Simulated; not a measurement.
Working through the orbital character of the bands of TiAlPd₂, space group P4/mmm

With the program, Python API.

The cells in order, each with its output:

**Cell 1**
```python
from pathlib import Path

import dft
import pandas as pd
```

**Cell 2**
```python
config = {
    "k_length": 20,
    "smearing": "gaussian",
    "sigma": 0.1,
    "xc": "r2scan",
}
```

**Cell 3**
```python
cell = (
    dft.Lattice.of([2.919742, 0.0, 0.0], [0.0, 2.919742, 0.0], [0.0, 0.0, 7.150953])
    .atom("Ti", [0.0, 0.0, 0.5])
    .atom("Al", [0.0, 0.0, 0.0])
    .atom("Pd", [0.5, 0.5, 0.228555])
    .atom("Pd", [0.5, 0.5, 0.771445])
)

[site.symbol for site in cell.resolved().sites]
```
Output:
```text
['Ti', 'Al', 'Pd', 'Pd']
```

**Cell 4**
```python
points = {"G": (0.0, 0.0, 0.0), "X": (0.0, 0.5, 0.0), "M": (0.5, 0.5, 0.0), "Z": (0.0, 0.0, 0.5), "R": (0.0, 0.5, 0.5), "A": (0.5, 0.5, 0.5)}
calculation = cell.calculation()
calculation = calculation.basis(48 * dft.Ry)
calculation = calculation.kpoints(length=config["k_length"])
calculation = calculation.occupations(config["smearing"], width=config["sigma"])
calculation = calculation.functional(config["xc"])
calculation = calculation.band_structure(list(points.values()), intervals=1)
calculation = calculation.fat_bands()
planned = calculation.session().plan(threads=1)
facts = planned.describe()
print("plan:", facts["n_bands"], "bands,", len(facts["kpoints_frac"]), "k-points, plane waves", facts["n_pw_range"], "grid", facts["fft_dense"])
result = planned.execute()
report = result.report
```
Output:
```text
plan: 31 bands, 20 k-points, plane waves [2291, 2328] grid [25, 25, 60]
```

**Cell 5**
```python
result.unlabelled_reasons
```
Output:
```text
['no_forces']
```

**Cell 6**
```python
report["published_state_doubts"]
```
Output:
```text
[]
```

**Cell 7**
```python
file = Path(result.write_results("results")) / "fatbands.tsv"
names = file.read_text().splitlines()[0].lstrip("# ").split("\t")
table = pd.read_csv(file, sep="\t", comment="#", names=names)
near = table[table.e_minus_ef.abs() < 2]
for ik, label in enumerate(points):
    print(label)
    for _, row in near[near.ik == ik].iterrows():
        main = row[names[4:]].astype(float).nlargest(2)
        print(f"   band {int(row.band):3d} {row.e_minus_ef:7.3f} eV  " + ", ".join(f"{k} {v:.2f}" for k, v in main.items()))
```
Output:
```text
G
   band  25  -0.710 eV  ti0_l2_3D 0.95, pd2_l2_4D 0.02
   band  26   0.802 eV  ti0_l2_3D 0.84, pd2_l2_4D 0.05
   band  27   1.944 eV  ti0_l2_3D 0.95, pd2_l2_4D 0.02
   band  28   1.944 eV  ti0_l2_3D 0.95, pd2_l2_4D 0.02
X
   band  23  -1.473 eV  al1_l1_3P 0.30, pd2_l2_4D 0.20
   band  24  -1.277 eV  al1_l1_3P 0.82, pd2_l2_4D 0.03
   band  25  -0.436 eV  ti0_l2_3D 0.60, pd2_l2_4D 0.18
   band  26  -0.197 eV  ti0_l2_3D 0.93, pd2_l2_4D 0.02
   band  27   0.439 eV  pd2_l2_4D 0.11, pd3_l2_4D 0.11
   band  28   1.724 eV  ti0_l2_3D 0.95, pd2_l2_4D 0.02
M
   band  20  -1.400 eV  pd2_l2_4D 0.50, pd3_l2_4D 0.50
   band  21  -1.387 eV  pd2_l2_4D 0.50, pd3_l2_4D 0.50
   band  22  -1.092 eV  ti0_l2_3D 0.72, pd2_l2_4D 0.10
   band  23  -0.208 eV  al1_l1_3P 0.67, pd2_l2_4D 0.08
   band  24  -0.208 eV  al1_l1_3P 0.67, pd2_l2_4D 0.08
   band  25  -0.019 eV  ti0_l2_3D 0.75, pd2_l2_4D 0.05
   band  26  -0.019 eV  ti0_l2_3D 0.75, pd2_l2_4D 0.05
Z
   band  24  -0.678 eV  ti0_l2_3D 0.95, pd2_l2_4D 0.03
   band  25  -0.252 eV  pd2_l2_4D 0.02, pd3_l2_4D 0.02
   band  26  -0.208 eV  ti0_l2_3D 0.30, al1_l1_3P 0.25
   band  27   1.657 eV  ti0_l2_3D 0.54, al1_l1_3P 0.23
   band  28   1.844 eV  ti0_l2_3D 0.94, al1_l1_3P 0.02
   band  29   1.844 eV  ti0_l2_3D 0.94, al1_l1_3P 0.02
R
   band  24  -1.317 eV  ti0_l2_3D 0.51, al1_l1_3P 0.27
   band  25  -0.350 eV  ti0_l2_3D 0.35, pd2_l2_4D 0.26
   band  26  -0.182 eV  ti0_l2_3D 0.92, pd2_l2_4D 0.02
   band  27   0.456 eV  pd2_l2_4D 0.10, pd3_l2_4D 0.10
   band  28   1.783 eV  ti0_l2_3D 0.94, pd2_l2_4D 0.03
A
   band  20  -1.516 eV  ti0_l2_3D 0.56, al1_l1_3P 0.37
   band  21  -1.516 eV  ti0_l2_3D 0.56, al1_l1_3P 0.37
   band  22  -1.399 eV  pd2_l2_4D 0.50, pd3_l2_4D 0.50
   band  23  -1.388 eV  pd2_l2_4D 0.50, pd3_l2_4D 0.50
   band  24  -0.324 eV  ti0_l2_3D 0.56, pd2_l2_4D 0.21
```

The computed bands are complete only to about 2.5 eV above the Fermi level. The mesh is modest for a metal, so energies can be off by several to tens of meV an atom and pressures by half a GPa or more; differences at equal mesh fare better. This cell is a computed structure, which may not be the phase found in nature. Levels are Kohn-Sham eigenvalues on this mesh, without spin-orbit coupling. Energies are less the Fermi level and bands count from 0. Only the largest channels are printed, equivalent atoms hold more, and in degenerate sets the split between sites is arbitrary; shells that the potentials lack have no channel. Hardware and time: 5.4 s on 1 thread of Intel(R) Xeon(R) 6975P-C (Granite Rapids) (shared host), peak memory 0.61 GiB.

(Lines on the test bed's own set-up are left out of the output.)
